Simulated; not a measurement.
## EuFe2As2: the effect of functional

The system is EuFe2As2.

```
Eu As Fe
1.0
     0.00000    2.77730    6.02950
     2.74915    0.00000    6.02950
     2.74915    2.77730    0.00000
Eu As Fe
1 2 2
Direct
  0.00000 0.00000 0.00000
  0.63680 0.63680 0.36320
  0.36320 0.36320 0.63680
  0.25000 0.25000 0.25000
  0.75000 0.75000 0.75000
```

Alike in all runs:

```yaml
Program: an electronic-structure code
Task: projected density of states
Potentials_or_basis: built-in PAW
k_mesh: 7 × 7 × 7
Occupations: fermi-dirac, width 0.05 eV
Spin: collinear spin, ferromagnetic start
Starting_moments: "[7.0, 0.0, 0.0, 3.0, 3.0] μB"
```

Question: One run gave: pressure 1.7 GPa; moment 12.35 μB; largest force 1.16 eV/Å. Which functional did it use?
A. r2SCAN
B. PBEsol
C. LDA

Answer: A.

```tsv
functional	cutoff	pressure (GPa)	moment (μB)	largest force (eV/Å)
LDA	420 eV (not typed: the program's choice for these potentials)	-14.3	7.99	1.43
PBEsol	420 eV (not typed: the program's choice for these potentials)	-10.9	8.30	1.05
r2SCAN	500 eV (not typed: the program's choice for these potentials)	1.7	12.35	1.16
```

Caveats: spin-orbit coupling is left out, which moves the levels of the heavy elements; without U or exact exchange the f levels are misplaced, which can close gaps and shift moments and volumes; only a ferromagnetic start was run, and an antiferromagnetic order may lie lower in energy; the PAW data sets come from PBE, with cores solved anew for the run's functional, which leaves a small shift of forces and pressure; forces of over 1 eV/Å show positions far from the minimum, so gaps and moduli don't describe the material at rest; the magnetic or orbital state may not be the lowest (some runs).

Time and hardware: 3 timed runs behind this (inputs of 5 atoms) took 2 to 4.2 min of wall time each, on 2 threads of Arm Neoverse V2. Launch command: `dft run input.yaml --threads 2 --pin off --max-ram 5632MiB --backend cpu --events-out ev --progress --plain --runs-dir out`. The hosts were shared, and the program was a development build.
